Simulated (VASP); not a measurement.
The system is ZrSnTe.

```
Te Sn Zr
1.0
     4.09708    0.00000    0.00000
     0.00000    4.09708    0.00000
     0.00000    0.00000    8.78584
Te Sn Zr
2 2 2
Cartesian
  0.0000 2.0485 3.3438
  2.0485 0.0000 5.4421
  2.0485 2.0485 0.0000
  0.0000 0.0000 0.0000
  0.0000 2.0485 6.4702
  2.0485 0.0000 2.3156
```

The cell comes from a database or a generator and needn't be the stable form of this composition.

* Program: VASP 6.6.1
* Task: relaxation of cell and atoms
* Functional: LDA
* Potentials or basis: VASP PAW LDA potentials, release 64 (Te, Sn_d, Zr_sv)
* Cutoff: 600 eV
* k mesh: 5 × 5 × 3
* Occupations: fermi-dirac, width 0.05 eV
* Spin: no spin polarisation
* Hubbard terms: Zr d U = 5 eV

At the start: pressure -1.3 GPa; volume 24.58 Å³/atom.

Question: Where does the relaxation end?

Answer: Over 5 steps the energy falls by 2.1 meV/atom and the volume is 24.20 Å³/atom (-1.5 %); space group P4/nmm (No. 129, to 0.05 Å).

Step by step:
```tsv
step	energy change (eV)	largest force (eV/Å)	pressure (GPa)	volume (Å³)
1	0.0000	0.1409	-1.34	147.48
2	-0.0017	0.1172	1.43	143.13
3	-0.0103	0.1301	0.06	145.19
4	-0.0117	0.0808	0.04	145.19
5	-0.0125	0.0136	0.00	145.20
```

Final structure:
```xyz
6
Lattice="4.0716 0.0000 0.0000 0.0000 4.0716 0.0000 0.0000 0.0000 8.7589" Properties=species:S:1:pos:R:3 pbc="T T T"
Te    0.0000    2.0358    3.3516
Te    2.0358    0.0000    5.4074
Sn    2.0358    2.0358    0.0000
Sn    0.0000    0.0000    0.0000
Zr    0.0000    2.0358    6.4455
Zr    2.0358    0.0000    2.3135
```

Caveat: U without spin polarisation on a metal has little footing; the U is typed as a test and isn't derived for this compound.

Timing: the LDA+U cell relaxation behind this (6 atoms in its input) needed 4.4 min on one MPI rank of Intel Xeon Platinum 8488C (Sapphire Rapids). Launch command: `mpirun -np 1 vasp_std > vasp.out`. The host was shared with other jobs.
